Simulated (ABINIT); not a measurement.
Crystal: ZrS.

```xyz
2
Lattice="0.0000 2.6250 2.6250 2.6250 0.0000 2.6250 2.6250 2.6250 0.0000" Properties=species:S:1:pos:R:3 pbc="T T T"
Zr    0.0000    0.0000    0.0000
S     2.6250    2.6250    2.6250
```

Program: ABINIT 10.8.3 (patched build). Alike in all runs: no spin polarisation; cell as given; smearing fermi-dirac 0.05 eV. Hardware: 1 thread of Arm Neoverse V2 (shared host).

Q: Order these runs on this cell by their wall time, lowest first.
A. task band structure; level PBEsol; potentials or basis PseudoDojo NC SR PBEsol v0.4 stringent; k mesh 9 × 9 × 9; cutoff (eV) 898
B. task single point; level PBE; potentials or basis JTH PAW PBE v2.0; k mesh 7 × 7 × 7; cutoff (eV) 544; fine-grid cutoff 1088.46 eV
C. task single point; level r2SCAN; potentials or basis JTH PAW PBE v2.0; k mesh 7 × 7 × 7; cutoff (eV) 653; fine-grid cutoff 1251.72 eV

A: B (9.2 s), C (38 s), A (120 s).
